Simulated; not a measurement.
## How the vibrations of Ti change with volume

Theory: DFT PBEsol, scalar-relativistic, plane waves, PAW. Cutoff 420 eV, 12×12×14 k-points (Γ-centred), Fermi-Dirac smearing of 0.15 eV. No spin polarisation. Phonons by linear response, acoustic sum rule imposed.

The cell, relaxed at this level:
```cif
data_structure
_symmetry_space_group_name_H-M 'P6/mmm'
_symmetry_Int_Tables_number 191
_cell_length_a 4.5235
_cell_length_b 4.5235
_cell_length_c 2.7967
_cell_angle_alpha 90.000
_cell_angle_beta 90.000
_cell_angle_gamma 120.000
_cell_volume 49.56
loop_
_atom_site_label
_atom_site_type_symbol
_atom_site_symmetry_multiplicity
_atom_site_Wyckoff_symbol
_atom_site_fract_x
_atom_site_fract_y
_atom_site_fract_z
_atom_site_occupancy
Ti1 Ti 1 a 0.00000 0.00000 0.00000 1
Ti2 Ti 2 d 0.33333 0.66667 0.50000 1
```

In a metal, frequencies depend on the k mesh and the smearing, soft modes most.

Cells at 0.98 and 1.02 times the equilibrium volume were relaxed in shape and atoms as far as symmetry leaves them free; γ = −d ln ν / d ln V, modes matched by rank.

Task: Give the optical frequencies at Γ (cm⁻¹) at the three volumes and the mode Grüneisen parameters.

Result:
| 0.98 V | V | 1.02 V | γ | degeneracy |
| --- | --- | --- | --- | --- |
| 126 | 124 | 122 | 0.94 | 1 |
| 181 | 171 | 162 | 2.83 | 2 |
| 196 | 190 | 184 | 1.65 | 2 |
| 223 | 218 | 213 | 1.13 | 1 |

Task: What pressures hold the two strained cells, and what bulk modulus follows?

Result: 2.46 GPa at 0.98 V and -2.25 GPa at 1.02 V, so B = −dP/d ln V ≈ 118 GPa.

This form isn't the element's structure at ambient conditions.

Cost: 6 runs of about 8.2 core-minutes in all, on Intel Xeon Platinum 8488C (Sapphire Rapids) (shared hosts).